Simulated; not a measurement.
LaSb (Fm-3m), elastic constants by finite strains: input and output

Computed with r²SCAN, all-electron LAPW, scalar-relativistic; not a measurement.

Cell and atoms were relaxed beforehand by PAW with this functional.

Launched as:

```sh
dft run input.yaml --threads 1 --pin off --max-ram 2560MiB --backend cpu --events-out ev --progress --plain --runs-dir out
```

Input file:

```yaml
crystal:
  lattice:
    - [0.0, 3.28125508642, 3.28125508642]
    - [3.28125508642, 0.0, 3.28125508642]
    - [3.28125508642, 3.28125508642, 0.0]
  atoms:
    - { symbol: La, position: [0.0, 0.0, 0.0] }
    - { symbol: Sb, position: [0.5, 0.5, 0.5] }
kpoints:
  mp_grid: { grid: [12, 12, 12] }
scf:
  occupations: { method: fermi_dirac, width: 0.1 }
hamiltonian:
  xc: r2scan
  pseudopotentials: { kind: all_electron, lapw: { basis_error: 0.001 } }
elastic:
  mode: relaxed_ion
  stencil: two_point
  amplitude: 0.005
```

Output (shortened where marked):

```
Warning: RAYON_NUM_THREADS=1 ignored (pool sized by the plan → 1); use --threads N
LAPW: plane waves up to 6.676 Å⁻¹, error target 1.0e-3 eV per atom; small_component_spin mean_spin; Sb in spheres of 1.627 Å, 23 of its electrons in bands, Dirac shells []; La in spheres of 1.556 Å, 29 of its electrons in bands, ...
Engine: dft, aarch64-unknown-linux-gnu
Pseudopotentials: kind: all_electron
Pseudopotential: La, LAPW, valence charge 29, lapw/all_electron/scalar/gaussian/La, Koelling and Harmon's equation, gaussian nucleus
Pseudopotential: Sb, LAPW, valence charge 23, lapw/all_electron/scalar/gaussian/Sb, Koelling and Harmon's equation, gaussian nucleus
Functional definition: r2SCAN
  parameter k0 = 0.174
  parameter k1 = 0.065
  parameter a1 = 4.9479
  exchange = r2scan_x(k0 = k0, k1 = k1, a1 = a1)
  correlation = r2scan_c
Crystal: 2 atoms, lattice volume = 70.656 Å³
Basis set: ecut = 169.8258622909463 eV, 339 PW (Γ), exchange–correlation at level 3
Bands: 32, of which v1, the nominal top of the filled ones, is band 26 counted from 1 (25 counted from 0)
Symmetry: 48 space group operations
Space group: Fm-3m (ITA 225), of the structure as read, at distance tolerance 4.1e-5 Å
[... 149 lines left out ...]
         0.000     -0.000      0.000     -0.000     -0.000     21.803
  reference stress σ⁰ (GPa):     -0.022     -0.022     -0.022     -0.000     -0.000     -0.000
  no Pulay correction (none for the plane-wave cutoff is built on LAPW): the batch's stresses and constants are at fixed plane waves
  C* (energy form; C + prestress term) asymmetry max|C*_kj − C*_jk| = 3.553e-15 GPa — a small one proves nothing (zero by symmetry where the batch's group is 432, −43m or m−3m); a large one is finite-difference/SCF noise where ...
  moduli (Voigt/Reuss/Hill, GPa): K = 55.23/55.23/55.23   G = 35.99/28.98/32.49   E = 81.49   ν = 0.254
  mechanically stable: yes (min eigenvalue of sym C = 21.80 GPa)
  where every solve meets its electron count the energy-path curvature estimates C_jj along a normal strain and C_jj − ¼(σ⁰_aa + σ⁰_bb) along a shear (ab), closely only under elastic.basis: deformed
  strain η (Voigt 11):  stress-route row diagonal C_11 = 131.60 GPa, energy-path curvature d²(F+E_count)/dδ²/Ω₀ = 131.58 GPa
         δ    σ_11 (GPa)             F (eV)   n_scf  n_hpsi   n_pw
    -5.000e-3      -0.7006     -407532.5033963      13  250966    366   relax 0 steps, max|allowed force component| 2.77e-31 eV/Å
     5.000e-3       0.6154     -407532.5035244      13  250986    366   relax 0 steps, max|allowed force component| 4.78e-30 eV/Å
  strain η (Voigt 23):  stress-route row diagonal C_44 = 21.80 GPa, energy-path curvature d²(F+E_count)/dδ²/Ω₀ = 21.81 GPa
         δ    σ_23 (GPa)             F (eV)   n_scf  n_hpsi   n_pw
    -5.000e-3      -0.1090     -407532.5040654      10  355160    366   relax 0 steps, max|allowed force component| 2.47e-31 eV/Å
     5.000e-3       0.1090     -407532.5040654      10  355529    366   relax 0 steps, max|allowed force component| 1.58e-30 eV/Å
```

Self-consistency was reached.

Elastic constants:

Elastic constants of a crystal by Kohn-Sham DFT: slopes of the stress over finite engineering strains of the given cell, Voigt indices, Cartesian axes as in the input.

```
Pressure at rest         : 0.022 GPa
Least elastic eigenvalue : 21.8 GPa
Elastically stable       : yes
```

| index | elastic (GPa) |
| --- | --- |
| 11 | 131.6 |
| 12 | 17.05 |
| 44 | 21.8 |

### Elastic moduli

Hill averages of a grain aggregate, Debye temperature from the mean sound speed over directions.

* Bulk modulus: 55.23 GPa
* Shear modulus: 32.49 GPa
* Young modulus: 81.49 GPa
* Poisson ratio: 0.2541
* Bulk over shear modulus: 1.7
* Elastic anisotropy index: 1.209
* Least young modulus: 57.8 GPa
* Largest young modulus: 127.7 GPa
* Longitudinal sound speed: 4011 m/s
* Transverse sound speed: 2303 m/s
* Elastic debye temperature: 226.6 K
* Linear compressibility (x, y, z): 6.035, 6.035, 6.035 1/TPa
* Zener ratio: 0.3807
* Cauchy pressure: -4.75 GPa

### Strained cells

Stress of each strained cell less that at rest, tension positive.

| strain component | strain | stress xx (GPa) | stress yy (GPa) | stress zz (GPa) | stress yz (GPa) | stress xz (GPa) | stress xy (GPa) | relaxation steps |
| --- | --- | --- | --- | --- | --- | --- | --- | --- |
| xx | -0.005 | -0.6784 | -0.0856 | -0.0856 | 0 | 0 | 0 | 0 |
| xx | 0.005 | 0.6376 | 0.0849 | 0.0849 | 0 | 0 | 0 | 0 |
| yz | -0.005 | 0.0004 | 0 | 0 | -0.109 | 0 | 0 | 0 |
| yz | 0.005 | 0.0004 | 0 | 0 | 0.109 | 0 | 0 | 0 |

Limits of these numbers: responses of metals move with mesh and smearing.

Cost: 6.9 min on 1 thread of Arm Neoverse V2 (shared host), peak memory 1.1 GiB.
